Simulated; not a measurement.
ScAg: strain and displacement

```yaml
crystal:
  lattice:
    - [3.42110, 0.00000, 0.00000]
    - [0.00000, 3.42110, 0.00000]
    - [0.00000, 0.00000, 3.42110]
  atoms:
    - { symbol: Sc, position: [0.50000, 0.50000, 0.50000] }
    - { symbol: Ag, position: [0.00000, 0.00000, 0.00000] }
```

Atom numbers follow the list: Sc1, Ag2.

The conventional cell has a = 3.421 Å, b = 3.421 Å, c = 3.421 Å, α = 90.00°, β = 90.00°, γ = 90.00°. Sc (atom 1) has 8 Ag at 2.96 Å as nearest neighbours. Ag (atom 2) is surrounded by 8 Sc at 2.96 Å.

The cell is the one relaxed in the Materials Project (mp-11237), not relaxed further here; entries there can be hypothetical.

Computed with an electronic-structure code, DFT, PBEsol, all-electron PAW with datasets made for the crystal, scalar-relativistic.

The runs use a Γ-centred 10×10×10 k mesh, Fermi–Dirac smearing of 0.05 eV, cutoff 260 eV (chosen by the program for this cell), no spin polarisation.

The unchanged cell is at -2.81 GPa, so energy changes include a term −P ΔV where the volume moves.

In a metal, stresses and small energies carry noise from the k mesh.

x, y and z are the Cartesian axes of the cell as listed; fractional coordinates follow a strain, and an engineering shear is twice the off-diagonal strain component.

Problem. One change gave: energy change under 1 meV/atom; stress change (xx, yy, zz, yz, xz, xy) -0.18, -0.18, 0.31, 0.00, 0.00, 0.00 GPa, compression positive. Which change was it?
A. atom 1 (Sc) moved by (0.1155, 0.1155, 0.1155) Å
B. x and y strained by -1.5 %, z held
C. z strained by -1.5 % at fixed volume

Solution. C. For x and y strained by -1.5 %, z held: energy change -6 meV/atom; stress change (xx, yy, zz, yz, xz, xy) 2.65, 2.65, 2.35, 0.00, 0.00, 0.00 GPa, compression positive. For atom 1 (Sc) moved by (0.1155, 0.1155, 0.1155) Å: energy change +29 meV/atom; stress change (xx, yy, zz, yz, xz, xy) 0.85, 0.85, 0.85, 0.53, 0.53, 0.53 GPa, compression positive; change of the force on Sc1 (-0.346, -0.346, -0.346) eV/Å.

Problem. What force constant does this one finite step give for Sc1 along its displacement (all its periodic images move with it)?

Solution. k = −ΔF·u/|u|² = 2.99 eV/Å², so the force pulls the atom back.

Run times: 4 timed runs behind this (inputs of 2 atoms) took 15 to 42 s of wall time each, on one thread (processor not recorded). Launch command: `dft run input.yaml --threads 1 --pin off --max-ram 2048MiB --backend cpu --events-out ev --progress --plain --runs-dir out`. The program was a development build.
